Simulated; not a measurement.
Density of states of CsCuO (Cmcm, a = 6.009 Å, b = 10.711 Å, c = 5.106 Å, α = 90.00°, β = 90.00°, γ = 90.00°), in states per eV and primitive cell, averaged over bins of 0.3 eV. Theory: DFT PBE, scalar-relativistic, plane waves, PAW.

Cutoff 420 eV; k points 6×6×6 on the computed 6-atom cell (Γ-centred); Gaussian smearing, width 0.02 eV; no spin polarisation.

The cell is relaxed at this level. The states (both spins) are summed by tetrahedra on a 9×9×9 mesh at the self-consistent density. Energies are bin centres; the table starts no lower than −8 eV and ends at 6 eV, or lower where the solved bands end.

The gap is 1.16 eV at this level, with the zero inside it.

| E − E_F (eV) | total | Cu 3d | O 2p | Cs 6s | Cu 4s |
| --- | --- | --- | --- | --- | --- |
| -5.80 | 6.34 | 2.04 | 3.56 | 0.03 | 0.42 |
| -5.50 | 6.99 | 1.75 | 4.21 | 0.05 | 0.47 |
| -5.20 | 0.00 | 0.00 | 0.00 | 0.00 | 0.00 |
| -4.90 | 0.00 | 0.00 | 0.00 | 0.00 | 0.00 |
| -4.60 | 6.02 | 2.69 | 3.14 | 0.04 | 0.00 |
| -4.30 | 7.50 | 2.73 | 4.44 | 0.05 | 0.01 |
| -4.00 | 8.20 | 1.60 | 6.05 | 0.15 | 0.01 |
| -3.70 | 4.43 | 1.47 | 2.38 | 0.17 | 0.19 |
| -3.40 | 4.23 | 2.01 | 1.44 | 0.09 | 0.48 |
| -3.10 | 1.89 | 1.20 | 0.25 | 0.05 | 0.32 |
| -2.80 | 9.78 | 9.17 | 0.12 | 0.07 | 0.34 |
| -2.50 | 18.42 | 17.07 | 0.28 | 0.14 | 0.77 |
| -2.20 | 11.44 | 9.13 | 0.96 | 0.09 | 1.04 |
| -1.90 | 5.18 | 3.48 | 1.36 | 0.03 | 0.18 |
| -1.60 | 5.37 | 3.31 | 1.81 | 0.04 | 0.08 |
| -1.30 | 3.60 | 2.05 | 1.26 | 0.04 | 0.13 |
| -1.00 | 4.64 | 2.43 | 1.90 | 0.03 | 0.13 |
| -0.70 | 2.64 | 1.52 | 0.85 | 0.01 | 0.20 |
| -0.40 | 0.00 | 0.00 | 0.00 | 0.00 | 0.00 |
| -0.10 | 0.00 | 0.00 | 0.00 | 0.00 | 0.00 |
| 0.20 | 0.00 | 0.00 | 0.00 | 0.00 | 0.00 |
| 0.50 | 0.06 | 0.01 | 0.01 | 0.03 | 0.00 |
| 0.80 | 1.11 | 0.10 | 0.12 | 0.63 | 0.00 |
| 1.10 | 1.66 | 0.10 | 0.16 | 0.85 | 0.01 |
| 1.40 | 2.34 | 0.12 | 0.20 | 1.00 | 0.04 |
| 1.70 | 4.41 | 0.21 | 0.33 | 1.24 | 0.14 |
| 2.00 | 4.75 | 0.30 | 0.43 | 0.69 | 0.35 |
| 2.30 | 4.05 | 0.42 | 0.54 | 0.43 | 0.62 |
| 2.60 | 3.76 | 0.27 | 0.44 | 0.42 | 0.50 |
| 2.90 | 3.83 | 0.20 | 0.38 | 0.42 | 0.45 |
| 3.20 | 1.43 | 0.02 | 0.04 | 0.21 | 0.06 |
| 3.50 | 2.32 | 0.03 | 0.06 | 0.26 | 0.13 |
| 3.80 | 7.06 | 0.09 | 0.20 | 0.52 | 0.45 |
| 4.10 | 6.98 | 0.08 | 0.21 | 0.52 | 0.49 |
| 4.40 | 5.33 | 0.03 | 0.11 | 0.29 | 0.20 |
| 4.70 | 5.24 | 0.03 | 0.12 | 0.28 | 0.26 |
| 5.00 | 4.11 | 0.03 | 0.09 | 0.23 | 0.21 |
| 5.30 | 4.16 | 0.02 | 0.08 | 0.11 | 0.18 |
| 5.60 | 3.97 | 0.03 | 0.13 | 0.08 | 0.27 |

The columns after the total are the main Löwdin projections on the occupied valence shells of the potentials; 3 others are left out. The rest of the total lies in those, in shells that are empty in the free atom, which aren't projected, and between the atoms.

Spin-orbit coupling is left out, which matters for the bands of heavy elements.

A ferromagnetic start lost its moments in a first run, so spin was left out; other magnetic orders weren't tried.

Cost: 4 timed runs behind this took 4.6 s to 3.6 min of wall time each, on one thread (processor not recorded). For example: PBE single point, 3.6 min. Launch command of the longest: `dft run input.yaml --threads 1 --pin off --max-ram 2560MiB --backend cpu --events-out ev --progress --plain --runs-dir out`. The program was a development build.
